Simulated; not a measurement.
# Pb on an Ir site in GdSi3Ir

All numbers are calculated (PBEsol, collinear spin, no spin-orbit coupling; PAW set soft_2, 420 eV, k-mesh 4×4×2 shifted by half a step), not measured.

The relaxed host crystal (no gap at this level of theory):

```xyz
5
Lattice="-2.0817 2.0817 4.8826 2.0817 -2.0817 4.8826 2.0817 2.0817 -4.8826" Properties=species:S:1:pos:R:3 pbc="T T T"
Gd    0.0000    0.0000    0.0167
Ir    0.0000    0.0000    3.3842
Si    0.0000    0.0000    5.7049
Si    2.0817    0.0000    2.2901
Si    0.0000    2.0817    2.2901
```

Supercell of 20 atoms, rows of the matrix [[-1,1,0],[-1,-1,-2],[-1,-1,0]] times the cell vectors; Pb on an Ir site at (0.347, 0.347, 0.000) in fractions of the cell above. Atoms are relaxed at the host's cell, from a start shaken by 0.05 Å near the defect. The cell loses 1 of its 4 Ir, so this is a heavily doped crystal.

Distances from the Pb atom (Å), by shell of the perfect crystal:

| shell | perfect crystal | relaxed, charge 0 |
| --- | --- | --- |
| 5 Si | 2.35 (2.32 to 2.35) | 2.65 (2.62 to 2.66) |

```json
{"charge": "0", "moment of the cell (μB)": "27.50", "moment on Pb (μB)": "0.00", "gap of the cell on the mesh (eV)": "0.00"}
```

Formation energy of the neutral defect: 5.83 eV, taking atoms from and to the elements' standard states (no corrections for gases), so it belongs to those chemical potentials alone.

Caveats: Gd without a U keeps its half-filled shell, but its 4f levels lie too near the Fermi level; open f or d shells may hold a state above the lowest; small supercell, so energies and levels can be off by tenths of an eV; one random start near the defect, so other minima are possible.

Wall time of the runs, where recorded: PBEsol single point (20 atoms), 8.4 s; PBEsol cell relaxation (5 atoms), 66 s; PBEsol relaxation (20 atoms), 4.1 min. They ran on 8 threads of Arm Neoverse V2. Launch command: `dft run input.yaml --threads 8 --pin off --max-ram 14336MiB --backend cpu --events-out ev --progress --plain --runs-dir out`. This isn't a like-for-like benchmark. The machines were shared with other jobs. The program was a development build.
